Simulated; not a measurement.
Formation energy of LaAlGe

Computed with an electronic-structure code (plane waves, PAW, 420 eV cutoff): PBE, scalar-relativistic, no spin polarisation, Γ-centred 10×10×10 mesh, 0.05 eV Gaussian smearing. The datasets are the program's generated set soft_2.

The chain of runs began from a cell as deposited in COD, expanded in volume.

The structure is tetragonal, space group I4_1md (No. 109). The conventional cell has a = 4.374 Å, b = 4.374 Å, c = 14.852 Å, α = 90.00°, β = 90.00°, γ = 90.00°. Around La (site symmetry 2mm) lie 6 Al at 3.30 to 3.33 Å and 6 Ge at 3.30 to 3.33 Å. Al (site symmetry 2mm) is surrounded by 3 Ge at 2.48 to 2.51 Å. Ge (site symmetry 2mm) has 3 Al at 2.48 to 2.51 Å as nearest neighbours. (Neighbours are counted to 15 % beyond the shortest distance.)

The elements were computed in their standard states with the same datasets, cutoff and functional. Absolute energies hang on the potentials; compare differences alone.

Energy of the relaxed cell (6 atoms, smearing extrapolated to zero): -22169.437 eV. Elements, in eV/atom: La -6250.096, Al -537.499, Ge -4294.984.

Q: What is the formation energy?

A: [-22169.437 − (2 × -6250.096 + 2 × -537.499 + 2 × -4294.984)] / 6 = -0.71 eV/atom, or -69 kJ per mole of atoms.

The value is for 0 K, without zero-point energy. A negative value shows stability against the elements alone, not against other compounds or structures.

Scalar-relativistic only: spin–orbit splittings of the heavy atoms' levels are missing.

Time and hardware: a run of the PBE single point behind this (6 atoms in its input) took 89 s of wall time on 4 threads of AMD EPYC 7R43 (Zen 3), with a peak memory of 1.5 GiB. Launch command: `dft run input.yaml --threads 4 --pin off --max-ram 8192MiB --backend cpu --events-out ev --progress --plain --runs-dir out`. The host was shared with other jobs. The program was a development build.
